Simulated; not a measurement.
# Cu2O (Cuprite) (Pn-3m): settings compared

One crystal, Cu2O (Cuprite), is run at these levels: BLYP+D4, PBE, RPBE, PBE+D4; tasks: relaxation of cell and atoms, single point.

Everything below comes from runs of the program. Logs are shortened: lines on timing, memory, paths and dates and some standing lists are left out, and cuts for length are marked.

**What was measured.**

“Importance of surface oxygen vacancies for ultrafast hot carrier relaxation and transport in Cu2O”, 2021, arxiv:2103.03167 quotes, for a bulk crystal of Cu2O: band gap 2.17 eV (direct).

How close the calculation comes is told below.

## (1) Starting point

It takes space group Pn-3m (No. 224, cubic). Conventional cell: a = 4.260 Å, b = 4.260 Å, c = 4.260 Å, α = 90.00°, β = 90.00°, γ = 90.00°. Cu (site symmetry -3m) is surrounded by 2 O at 1.84 Å. Around O (site symmetry -43m) lie 4 Cu at 1.84 Å.

## (2) Relaxation of cell and atoms, BLYP+D4

input.yaml

```yaml
crystal:
  lattice:
    - [4.26, 0.0, 0.0]
    - [0.0, 4.26, 0.0]
    - [0.0, 0.0, 4.26]
  atoms:
    - { symbol: Cu, position: [0.75, 0.25, 0.75] }
    - { symbol: Cu, position: [0.75, 0.75, 0.25] }
    - { symbol: Cu, position: [0.25, 0.75, 0.75] }
    - { symbol: Cu, position: [0.25, 0.25, 0.25] }
    - { symbol: O, position: [0.5, 0.5, 0.5] }
    - { symbol: O, position: [0.0, 0.0, 0.0] }
hamiltonian:
  xc: blyp
  pseudopotentials: { kind: paw }
  dispersion: d4
kpoints:
  mp_grid: { grid: [6, 6, 6] }
scf:
  occupations: { method: fermi_dirac, width: 0.05 }
output:
  forces: true
  stress: true
relax:
  f_tol: 0.01
  max_steps: 40
  cell: { stress_tol: 0.05 }
```

Potentials or basis: built-in PAW.

The run is started by

```console
> dft run input.yaml --threads 2 --pin off --max-ram 5632MiB --backend cpu --events-out ev --progress --plain --runs-dir out
```

The log of the run:

```text
Warning: RAYON_NUM_THREADS=2 ignored (pool sized by the plan → 2); use --threads N
Engine: dft, x86_64-unknown-linux-gnu
Pseudopotentials: kind: paw
Pseudopotential: Cu, paw, valence charge 19, recommended cutoff 420 eV (normal), Cu.paw
Pseudopotential: O, paw, valence charge 6, recommended cutoff 420 eV (normal), O.paw
Functional definition: BLYP
  parameter beta = 0.0042
  parameter a = 0.04918
  parameter b = 0.132
  parameter c = 0.2533
  parameter d = 0.349
  exchange = b88_x(beta = beta)
  correlation = lyp_c(a = a, b = b, c = c, d = d)
Crystal: 6 atoms, lattice volume = 77.309 Å³
Basis set: ecut = 420 eV, 1503 PW (Γ), exchange–correlation on 60×60×60 points (8 copies of the dense FFT grid, shifted against one another)
Bands: 53, of which v1, the nominal top of the filled ones, is band 44 counted from 1 (43 counted from 0)
Symmetry: 48 space group operations
Space group: Pn-3m (ITA 224), of the structure as read, at distance tolerance 4.3e-5 Å
k-points: 20 of 216
Non-local potential: Cu, projectors of the file, l = 0: 3, l = 1: 2, l = 2: 3, l = 3: 1
Non-local potential: O, projectors of the file, l = 0: 2, l = 1: 2, l = 2: 1
PAW form: soft (Blöchl's): semilocal exchange-correlation on the pseudo side does not see the compensation charge
PAW frozen core: Cu, regenerated for the run's functional, and the local potential with it (the file was generated under x = pbe(κ = 0.804, μ = 0.2195149727645171), c = pbe(β = 0.06672455060314922))
PAW frozen core: O, regenerated for the run's functional, and the local potential with it (the file was generated under x = pbe(κ = 0.804, μ = 0.2195149727645171), c = pbe(β = 0.06672455060314922))
PAW one-centre angular grid: Cu, 590 points (default); XC on 64 Gauss nodes
PAW one-centre angular grid: O, 110 points (default); XC on 64 Gauss nodes
Initial density: superposition of atomic densities (neutral atoms: chi_scale 0, normalization atom), corrected by the library's trained network
Initial wavefunctions: pseudopotential atomic-orbital guess
Functional: x = b88, c = lyp
SCF iter   1: F=—  HF=-27677.559517 eV  |F-HF|=—  |Δ(HF+E_count)|=         —  Δρ=1.57e-2  dr2=1.40e-1  ethr=1.77e-3  ⟨swp⟩=6.1  Hψ=3847  notcnv=0  defer=4
preconditioner: auto → Resta (q_TF=auto, 2.788 Å⁻¹)  ε∞=10.6  [insulator: Δε(μ)=0.668 eV  Ē_g=10.176 eV  σ=0.050 eV  W_gap=1.00  n_scr=26 (ndim 8)  ℏωp=31.6 eV  f_vac=0.023  D(μ)=0.00/eV (n_scr^D=0)  ε∞_Penn≈10.6]
SCF iter   2: F=—  HF=-27677.528211 eV  |F-HF|=—  |Δ(HF+E_count)|=   3.13e-2  Δρ=3.48e-3  dr2=5.11e-3  ethr=1.59e-4  ⟨swp⟩=2.0  Hψ=1906  notcnv=0  defer=54
SCF iter   3: F=—  HF=-27677.528408 eV  |F-HF|=—  |Δ(HF+E_count)|=   1.97e-4  Δρ=2.76e-3  dr2=6.43e-3  ethr=5.81e-6  ⟨swp⟩=2.0  Hψ=1767  notcnv=0  defer=54
SCF iter   4: F=—  HF=-27677.528168 eV  |F-HF|=—  |Δ(HF+E_count)|=   2.40e-4  Δρ=2.08e-3  dr2=1.52e-3  ethr=5.81e-6  ⟨swp⟩=2.0  Hψ=1423  notcnv=0  defer=54
SCF iter   5: F=—  HF=-27677.528396 eV  |F-HF|=—  |Δ(HF+E_count)|=   2.28e-4  Δρ=9.96e-4  dr2=3.36e-4  ethr=1.73e-6  ⟨swp⟩=2.0  Hψ=1409  notcnv=0  defer=54
SCF iter   6: F=—  HF=-27677.528528 eV  |F-HF|=—  |Δ(HF+E_count)|=   1.32e-4  Δρ=9.32e-5  dr2=6.52e-6  ethr=3.81e-7  ⟨swp⟩=2.0  Hψ=1514  notcnv=0  defer=54
SCF iter   7: F=—  HF=-27677.528526 eV  |F-HF|=—  |Δ(HF+E_count)|=   2.08e-6  Δρ=4.46e-5  dr2=1.24e-6  ethr=7.41e-9  ⟨swp⟩=2.8  Hψ=1867  notcnv=0  defer=54
SCF iter   8: F=-27677.528527 eV  HF=-27677.528527 eV  |F-HF|=2.46e-8  |Δ(HF+E_count)|=   1.01e-6  Δρ=1.31e-5  dr2=9.53e-8  ethr=1.14e-10  ⟨swp⟩=3.0  Hψ=4095  notcnv=0
SCF 1 converged in 8 iterations: F = -27677.528527 eV  dr2 = 9.53e-8
relax step   1: F+E_penalty+E_count = -27677.52852717 eV  Δ(F+E_penalty+E_count) = +0.000e0 eV  max|allowed force component| = 1.156e-18 eV/Å  Δτ_max = 0.0000 Å  P = +0.933 GPa  Ω = 77.309 Å³  (8 SCF iters, dr2 threshold 1.00e-7 eV, accepted)
Crystal: 6 atoms, lattice volume = 77.584 Å³
Initial density: handed on by an earlier stage of this run
Initial wavefunctions: those handed on with the density
iter 1 solved again at ethr=3.36e-7 eV; its pass at ethr=3.10e-3 eV (dr2=2.95e-4 eV) is discarded
SCF iter   1: F=—  HF=-27677.528998 eV  |F-HF|=—  |Δ(HF+E_count)|=         —  Δρ=8.21e-4  dr2=3.27e-4  ethr=3.36e-7  ⟨swp⟩=2.0  Hψ=4140  notcnv=0
preconditioner: auto → Resta (q_TF=auto, 2.786 Å⁻¹)  ε∞=10.8  [insulator: Δε(μ)=0.654 eV  Ē_g=10.096 eV  σ=0.050 eV  W_gap=1.00  n_scr=26 (ndim 8)  ℏωp=31.5 eV  f_vac=0.028  D(μ)=0.00/eV (n_scr^D=0)  ε∞_Penn≈10.8]
SCF iter   2: F=—  HF=-27677.528964 eV  |F-HF|=—  |Δ(HF+E_count)|=   3.35e-5  Δρ=4.34e-4  dr2=7.08e-5  ethr=3.36e-7  ⟨swp⟩=2.0  Hψ=1557  notcnv=0
SCF iter   3: F=—  HF=-27677.528933 eV  |F-HF|=—  |Δ(HF+E_count)|=   3.16e-5  Δρ=1.50e-4  dr2=1.30e-5  ethr=8.04e-8  ⟨swp⟩=2.0  Hψ=1780  notcnv=0
SCF iter   4: F=—  HF=-27677.528929 eV  |F-HF|=—  |Δ(HF+E_count)|=   3.22e-6  Δρ=3.61e-5  dr2=7.71e-7  ethr=1.48e-8  ⟨swp⟩=2.5  Hψ=1367  notcnv=0
SCF iter   5: F=-27677.528930 eV  HF=-27677.528930 eV  |F-HF|=2.96e-8  |Δ(HF+E_count)|=   4.99e-7  Δρ=3.06e-5  dr2=4.46e-7  ethr=6.82e-10  ⟨swp⟩=4.0  Hψ=3561  notcnv=0
SCF 2 converged in 5 iterations: F = -27677.528930 eV  dr2 = 4.46e-7
relax step   2: F+E_penalty+E_count = -27677.52892997 eV  Δ(F+E_penalty+E_count) = -4.028e-4 eV  max|allowed force component| = 1.542e-17 eV/Å  Δτ_max = 0.0000 Å  P = +0.485 GPa  Ω = 77.584 Å³  energy of the carried Pulay correction = -8.159e-4 eV  (5 SCF iters, dr2 threshold 6.00e-7 eV, accepted)
Crystal: 6 atoms, lattice volume = 77.884 Å³
iter 1 solved again at ethr=3.56e-7 eV; its pass at ethr=3.10e-3 eV (dr2=3.13e-4 eV) is discarded
SCF iter   1: F=—  HF=-27677.528580 eV  |F-HF|=—  |Δ(HF+E_count)|=         —  Δρ=8.78e-4  dr2=3.79e-4  ethr=3.56e-7  ⟨swp⟩=2.1  Hψ=4183  notcnv=0
preconditioner: auto → Resta (q_TF=auto, 2.784 Å⁻¹)  ε∞=10.8  [insulator: Δε(μ)=0.645 eV  Ē_g=10.069 eV  σ=0.050 eV  W_gap=1.00  n_scr=26 (ndim 8)  ℏωp=31.5 eV  f_vac=0.029  D(μ)=0.00/eV (n_scr^D=0)  ε∞_Penn≈10.8]
SCF iter   2: F=—  HF=-27677.528544 eV  |F-HF|=—  |Δ(HF+E_count)|=   3.68e-5  Δρ=4.73e-4  dr2=8.50e-5  ethr=3.56e-7  ⟨swp⟩=2.0  Hψ=1557  notcnv=0
SCF iter   3: F=—  HF=-27677.528507 eV  |F-HF|=—  |Δ(HF+E_count)|=   3.62e-5  Δρ=1.57e-4  dr2=1.53e-5  ethr=9.66e-8  ⟨swp⟩=2.8  Hψ=1873  notcnv=0
SCF iter   4: F=—  HF=-27677.528504 eV  |F-HF|=—  |Δ(HF+E_count)|=   3.25e-6  Δρ=4.66e-5  dr2=1.29e-6  ethr=1.74e-8  ⟨swp⟩=2.5  Hψ=1449  notcnv=0
SCF iter   5: F=—  HF=-27677.528505 eV  |F-HF|=—  |Δ(HF+E_count)|=   8.92e-7  Δρ=3.84e-5  dr2=8.00e-7  ethr=6.69e-10  ⟨swp⟩=4.0  Hψ=3652  notcnv=0
SCF iter   6: F=-27677.528505 eV  HF=-27677.528505 eV  |F-HF|=1.15e-8  |Δ(HF+E_count)|=   1.76e-7  Δρ=8.88e-6  dr2=4.74e-8  ethr=6.69e-10  ⟨swp⟩=4.0  Hψ=3390  notcnv=0
SCF 3 converged in 6 iterations: F = -27677.528505 eV  dr2 = 4.74e-8
relax step   3: F+E_penalty+E_count = -27677.52850520 eV  Δ(F+E_penalty+E_count) = +4.248e-4 eV  max|allowed force component| = 4.530e-17 eV/Å  Δτ_max = 0.0000 Å  P = +0.008 GPa  Ω = 77.884 Å³  energy of the carried Pulay correction = -1.703e-3 eV  (6 SCF iters, dr2 threshold 5.89e-7 eV, accepted)
Initial wavefunctions: pseudopotential atomic-orbital guess (no wavefunctions were taken with the density)
iter 1 solved again at ethr=1.11e-7 eV; its pass at ethr=3.10e-3 eV (dr2=9.73e-5 eV) is discarded
SCF iter   1: F=—  HF=-27677.524105 eV  |F-HF|=—  |Δ(HF+E_count)|=         —  Δρ=5.84e-4  dr2=7.47e-6  ethr=1.11e-7  ⟨swp⟩=3.0  Hψ=6232  notcnv=0
preconditioner: auto → Resta (q_TF=auto, 2.784 Å⁻¹)  ε∞=10.8  [insulator: Δε(μ)=0.645 eV  Ē_g=10.065 eV  σ=0.050 eV  W_gap=1.00  n_scr=26 (ndim 8)  ℏωp=31.5 eV  f_vac=0.029  D(μ)=0.00/eV (n_scr^D=0)  ε∞_Penn≈10.8]
SCF iter   2: F=—  HF=-27677.528819 eV  |F-HF|=—  |Δ(HF+E_count)|=   4.71e-3  Δρ=2.98e-4  dr2=2.03e-6  ethr=8.49e-9  ⟨swp⟩=2.0  Hψ=1572  notcnv=0
SCF iter   3: F=—  HF=-27677.530203 eV  |F-HF|=—  |Δ(HF+E_count)|=   1.38e-3  Δρ=1.27e-4  dr2=1.05e-6  ethr=2.31e-9  ⟨swp⟩=2.0  Hψ=1592  notcnv=0
SCF iter   4: F=—  HF=-27677.530468 eV  |F-HF|=—  |Δ(HF+E_count)|=   2.65e-4  Δρ=2.83e-5  dr2=1.27e-7  ethr=1.19e-9  ⟨swp⟩=2.0  Hψ=1575  notcnv=0
SCF iter   5: F=—  HF=-27677.530478 eV  |F-HF|=—  |Δ(HF+E_count)|=   9.82e-6  Δρ=5.42e-6  dr2=5.92e-9  ethr=1.44e-10  ⟨swp⟩=2.1  Hψ=1567  notcnv=0
SCF iter   6: F=—  HF=-27677.530478 eV  |F-HF|=—  |Δ(HF+E_count)|=   3.32e-7  Δρ=1.07e-6  dr2=8.85e-10  ethr=6.73e-12  ⟨swp⟩=2.0  Hψ=1614  notcnv=0
SCF iter   7: F=—  HF=-27677.530478 eV  |F-HF|=—  |Δ(HF+E_count)|=  3.93e-10  Δρ=1.06e-6  dr2=5.27e-10  ethr=1.01e-12  ⟨swp⟩=2.0  Hψ=1618  notcnv=0
SCF iter   8: F=—  HF=-27677.530478 eV  |F-HF|=—  |Δ(HF+E_count)|=  4.00e-11  Δρ=4.85e-7  dr2=1.15e-10  ethr=1.00e-12  ⟨swp⟩=1.0  Hψ=1060  notcnv=0
SCF iter   9: F=-27677.530478 eV  HF=-27677.530478 eV  |F-HF|=3.64e-12  |Δ(HF+E_count)|=  7.28e-12  Δρ=1.58e-7  dr2=1.34e-11  ethr=1.00e-12  ⟨swp⟩=3.9  Hψ=3093  notcnv=0
SCF 4 converged in 9 iterations: F = -27677.530478 eV  dr2 = 1.34e-11
relax step   4: F+E_penalty+E_count = -27677.53047792 eV  Δ(F+E_penalty+E_count) = -1.973e-3 eV  max|allowed force component| = 4.144e-17 eV/Å  Δτ_max = 0.0000 Å  P = +0.039 GPa  Ω = 77.884 Å³  stress off target by 3.92e-2 GPa  SCF on the basis re-selected at this cell (its energy is not comparable with the rows above)  (9 SCF iters)
basis re-selected at this cell: Δ(F+E_penalty+E_count) = -1.973e-3 eV, ΔP = +0.031 GPa vs the last step (what re-selecting the basis moved, of the pressure what is left beyond the Pulay correction that the steps carried, after the strain that the cell walked since its last selection, with what the two solves' SCF thresholds leave and, on support functions, any second-order correction that the steps lacked; it is no measure of the basis error at this ecutwfc). This SCF's stress stands 3.92e-2 GPa from its target on what of the cell is left free (relax.cell.stress_tol is 5.00e-2 GPa) and its largest allowed force component is 4.14e-17 eV/Å (relax.f_tol is 1.00e-2 eV/Å): within both
SCF converged after 9 iterations
Free energy (F): -27677.530478 eV
Harris-Foulkes:  -27677.530478 eV  (|F-HF|=3.64e-12)
Internal energy: -27677.530445 eV  (E = F + TS)
E sigma→0 (E₀):  -27677.530462 eV
Entropy (-TS):   -0.000033 eV (-0.005 meV/atom)
Fermi energy:    11.541280 eV
--- Per-component energies (eV) ---
  E_band       = -1806.000683
  E_kinetic    = 1548.646282
  E_local      = -19784.193518  (includes V_loc(G=0)·N_el)
  E_nonlocal   = 1654.029495
  E_hartree    = 8652.360046
  E_xc         = -493.906394
  E_vxc        = -632.835861  (∫ρ·V_xc dr)
  E_paw        = -7030.655769  (= ΣΔE_a)
  E_vpaw       = -1896.372289  (= ΣTr[D̂ρ^β])
  E_aug_tail   = 0.005750  (compensation charges beyond the density's cutoff)
  E_ewald      = -12220.014746
  E_disp       = -3.808978  (pairwise vdW)
  E_core_change = 0.007386  (= ΣΔE_core)
  E_smearing   = -0.000033  (= −TS)
  E_closure    = -0.000000  (closes the sum)
  Σ components = -27677.530478   (vs F -27677.530478, Δ=0.00e0)
--- Forces (eV/Å), atoms counted from 1 ---
  atom   1  Cu     0.00000000     0.00000000    -0.00000000
  atom   2  Cu    -0.00000000    -0.00000000     0.00000000
  atom   3  Cu    -0.00000000     0.00000000     0.00000000
  atom   4  Cu     0.00000000    -0.00000000     0.00000000
  atom   5  O     -0.00000000    -0.00000000     0.00000000
  atom   6  O      0.00000000     0.00000000    -0.00000000
  max |Σ_I F_I| component: 6.94e-18 eV/Å
--- Stress (GPa, compression-positive) ---
        0.039182       0.000000      -0.000000
        0.000000       0.039182       0.000000
       -0.000000       0.000000       0.039182
  P = ⅓ Tr σ = 0.0392 GPa (0.392 kbar)
--- Relaxed structure (3 steps of the walk, 3 accepted, 1 SCFs on fresh bases) ---
  F+E_penalty+E_count = -27677.53047792 eV   max|allowed force component| = 4.144e-17 eV/Å   (the final SCF, on the basis selected at the relaxed cell)
  cell:  # Å, volume = 77.8842 Å³
    - [4.2705434539675595, 4.614207158427752e-35, 1.2037062152420224e-34]
    - [9.027796614315168e-35, 4.2705434539675595, 4.012354050806741e-36]
    - [1.1234591342258877e-34, 4.012354050806741e-36, 4.2705434539675595]
  atoms:
    - { symbol: Cu, position: [0.7499999999999999, 0.25, 0.7499999999999999] }
    - { symbol: Cu, position: [0.7499999999999999, 0.7499999999999999, 0.25] }
    - { symbol: Cu, position: [0.25, 0.7499999999999999, 0.7499999999999999] }
    - { symbol: Cu, position: [0.25, 0.25, 0.25] }
    - { symbol: O, position: [0.5, 0.5, 0.5] }
    - { symbol: O, position: [2.447352257842656e-35, 1.8466360133027223e-36, 5.55554450623366e-37] }
```

Wall time 44 s (2 threads of Intel Xeon at 2.50GHz (Skylake/Cascade Lake), shared host); peak memory 0.43 GiB.

Results:

| Quantity | Value |
| --- | --- |
| Free energy | -27677.5305 eV |
| Relaxed volume | 12.98 Å³/atom |
| Relaxed cell | a = 4.271 Å, b = 4.271 Å, c = 4.271 Å, α = 90.00°, β = 90.00°, γ = 90.00° |
| Space group after relaxing (to 0.05 Å) | Pn-3m (No. 224) |
| Energy gained by relaxing | 0.3 meV/atom |
| Ionic steps | 4 |
| Pressure after relaxing | 0.0 GPa |
| Band gap on the k mesh | 0.65 eV |

Step by step:
```
step  energy change (eV)  largest force (eV/Å)  volume (Å³)
   1              0.0000                0.0000        77.31
   2             -0.0004                0.0000        77.58
   3              0.0000                0.0000        77.88
   4             -0.0020                0.0000        77.88
```

Final structure:
```cif
data_structure
_symmetry_space_group_name_H-M 'P 1'
_symmetry_Int_Tables_number 1
_cell_length_a 4.2705
_cell_length_b 4.2705
_cell_length_c 4.2705
_cell_angle_alpha 90.000
_cell_angle_beta 90.000
_cell_angle_gamma 90.000
_cell_volume 77.88
loop_
_atom_site_label
_atom_site_type_symbol
_atom_site_fract_x
_atom_site_fract_y
_atom_site_fract_z
_atom_site_occupancy
Cu1 Cu 0.75000 0.25000 0.75000 1
Cu2 Cu 0.75000 0.75000 0.25000 1
Cu3 Cu 0.25000 0.75000 0.75000 1
Cu4 Cu 0.25000 0.25000 0.25000 1
O1 O 0.50000 0.50000 0.50000 1
O2 O 0.00000 0.00000 0.00000 1
```

Caveat: the plane-wave basis is chosen anew once the cell has moved, so the energies of steps on either side of that aren't comparable; the pressure holds a Pulay correction of +0.5 GPa for the finite cutoff; the PAW data sets come from PBE, with cores solved anew for the run's functional, which leaves a small shift of forces and pressure. Zero-point motion and thermal expansion aren't in these numbers.

(Continued in part 2 of 3.)
